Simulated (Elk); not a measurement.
# TiNb: near-edge spectrum at the Ti L2,3 edge

```
CELL_PARAMETERS angstrom
1.64100 -2.31805 0.00000
1.64100 2.31805 0.00000
0.00000 0.00000 4.64595
ATOMIC_POSITIONS crystal
Ti 0.50000 0.50000 0.50000
Nb 0.00000 0.00000 0.00000
```

Atoms are numbered in the order listed.

Structure from Materials Project entry mp-1216634 (possibly hypothetical), not relaxed further.

Spin polarisation is left out, and whether a magnetic state lies lower isn't shown here.

The calculation used DFT, PBE, all-electron APW+lo, Dirac cores, scalar-relativistic bands with second-variational spin-orbit coupling (Elk 11.2.3 with local patches).

Settings: a Γ-centred 12×12×7 k mesh, Fermi–Dirac smearing of 0.272 eV, R·Kmax = 8 on the mean sphere radius, lmax = 10, no spin polarisation; no run of a second program bears this one out, and levels, gaps and moments can depend on Elk's basis and start; second-variational spin–orbit splittings of p shells run somewhat low.

The Ti 2p shell is put among the bands by a local orbital, and Im ε is summed over dipole transitions between independent particles: no core hole and no many-body shifts, Lorentzian width 0.27 eV, then smoothed by a Gaussian of σ = 0.45 eV. The mean is that of the xx, yy and zz components. Energies count from the threshold (the core level to the lowest empty state), 436 eV on the Kohn–Sham scale; measured edges lie higher. Transitions from the deeper spin–orbit partner start 5.7 eV higher, and overlap the range shown. Heights depend on the basis, and the smearing of the occupations adds weight just under the threshold. Peak positions grow less certain, by 1 to 2 eV, past some 12 eV over an onset, and fine ripples come from the finite k mesh.

Intensity scaled to 100 at the maximum of the mean:

| E − threshold (eV) | mean | E ∥ x | E ∥ y | E ∥ z |
| --- | --- | --- | --- | --- |
| -1.4 | 4 | 4 | 5 | 4 |
| -0.6 | 14 | 14 | 14 | 14 |
| 0.3 | 30 | 29 | 32 | 28 |
| 1.1 | 35 | 35 | 36 | 34 |
| 1.9 | 61 | 62 | 61 | 61 |
| 2.7 | 97 | 100 | 97 | 94 |
| 3.6 | 88 | 86 | 88 | 89 |
| 4.4 | 51 | 48 | 51 | 54 |
| 5.2 | 33 | 32 | 32 | 35 |
| 6.0 | 33 | 33 | 32 | 33 |
| 6.9 | 30 | 31 | 29 | 30 |
| 7.7 | 41 | 41 | 40 | 40 |
| 8.5 | 54 | 56 | 54 | 53 |
| 9.3 | 51 | 49 | 52 | 50 |
| 10.2 | 39 | 37 | 42 | 38 |
| 11.0 | 29 | 29 | 30 | 30 |
| 11.8 | 23 | 24 | 22 | 24 |
| 12.6 | 20 | 20 | 18 | 20 |
| 13.4 | 18 | 19 | 16 | 19 |
| 14.3 | 16 | 17 | 15 | 16 |
| 15.1 | 16 | 16 | 16 | 15 |
| 15.9 | 19 | 18 | 21 | 18 |
| 16.7 | 21 | 19 | 22 | 21 |
| 17.6 | 19 | 18 | 20 | 20 |

(1) List the distinct peaks of the mean spectrum (prominence of 5 units or more within this range), on the full energy grid.

Results:

(1) 3.0 eV (100), 8.8 eV (55).

Time and hardware: the Elk run behind this (2 atoms in its input) took 19 min (wall time) on one thread (processor not recorded).
